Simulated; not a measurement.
# Density of states of Ga₂Cu

```cif
data_structure
_symmetry_space_group_name_H-M 'P 1'
_symmetry_Int_Tables_number 1
_cell_length_a 2.8300
_cell_length_b 2.8300
_cell_length_c 5.8390
_cell_angle_alpha 90.000
_cell_angle_beta 90.000
_cell_angle_gamma 90.000
_cell_volume 46.76
loop_
_atom_site_label
_atom_site_type_symbol
_atom_site_fract_x
_atom_site_fract_y
_atom_site_fract_z
_atom_site_occupancy
Ga1 Ga 0.50000 0.50000 0.29500 1
Ga2 Ga 0.50000 0.50000 0.70500 1
Cu1 Cu 0.00000 0.00000 0.00000 1
```

The runs use the primitive cell with vectors (2.830, 0.000, 0.000), (0.000, 2.830, 0.000), (0.000, 0.000, 5.839) Å, to which the k mesh refers.

The cell is COD entry 1524302, as deposited and not checked against the literature; nothing was relaxed.

The calculation used DFT, PBE, all-electron LAPW, scalar-relativistic.

The runs use a Γ-centred 14×14×7 k mesh, Fermi–Dirac smearing of 0.08 eV, basis error target 1 meV/atom, no spin polarisation.

Q: Where is the centre of the filled Cu 3d states between -14 eV and the top of the filled states?

A: -3.50 eV from the Fermi level.

Q: Tabulate the density of states.

A: States per eV and cell, averaged over 0.4 eV, from -5.8 to 3.6 eV, with energies (bin centres) from the Fermi level; empty bins are left out. The partial columns, the largest 4 alone, are projections on Löwdin-orthogonalised atomic shells (those that the program's projection atoms carry: the occupied ones and, for some elements, an empty d or f shell; other empty shells have no column), summed over atoms of an element. Weights on diffuse s and p shells depend on that basis and aren't pure angular character.
| E (eV) | total | Cu 3d | Ga 4p | Ga 4s | Cu 4s |
| --- | --- | --- | --- | --- | --- |
| -5.7 | 1.05 | 0.32 | 0.35 | 0.32 | 0.04 |
| -5.3 | 1.10 | 0.49 | 0.32 | 0.25 | 0.04 |
| -4.9 | 0.98 | 0.45 | 0.33 | 0.14 | 0.05 |
| -4.5 | 1.24 | 0.67 | 0.38 | 0.11 | 0.07 |
| -4.1 | 4.02 | 3.13 | 0.72 | 0.08 | 0.06 |
| -3.7 | 6.12 | 5.35 | 0.62 | 0.06 | 0.06 |
| -3.3 | 8.91 | 8.12 | 0.55 | 0.16 | 0.04 |
| -2.9 | 3.31 | 2.62 | 0.46 | 0.17 | 0.04 |
| -2.5 | 1.60 | 0.83 | 0.57 | 0.15 | 0.04 |
| -2.1 | 1.41 | 0.57 | 0.63 | 0.14 | 0.05 |
| -1.7 | 1.48 | 0.47 | 0.78 | 0.13 | 0.06 |
| -1.3 | 1.30 | 0.28 | 0.79 | 0.14 | 0.05 |
| -0.9 | 1.08 | 0.18 | 0.72 | 0.11 | 0.04 |
| -0.5 | 0.85 | 0.13 | 0.57 | 0.10 | 0.03 |
| -0.1 | 0.84 | 0.11 | 0.53 | 0.14 | 0.02 |
| 0.3 | 0.84 | 0.10 | 0.51 | 0.17 | 0.02 |
| 0.7 | 0.71 | 0.08 | 0.40 | 0.18 | 0.02 |
| 1.1 | 0.76 | 0.07 | 0.43 | 0.20 | 0.04 |
| 1.5 | 1.13 | 0.08 | 0.62 | 0.30 | 0.06 |
| 1.9 | 1.18 | 0.07 | 0.67 | 0.30 | 0.07 |
| 2.3 | 0.99 | 0.05 | 0.54 | 0.23 | 0.10 |
| 2.7 | 1.13 | 0.05 | 0.60 | 0.23 | 0.15 |
| 3.1 | 1.18 | 0.04 | 0.61 | 0.23 | 0.18 |
| 3.5 | 1.27 | 0.03 | 0.64 | 0.22 | 0.22 |

The run behind this (3 atoms in its input) took 2 min of wall time on one thread of Arm Neoverse V2. The command was `dft run input.yaml --threads 1 --pin off --max-ram 3072MiB --backend cpu --events-out ev --progress --plain --runs-dir out`. The host was shared, so the time is rough. The program was a development build.
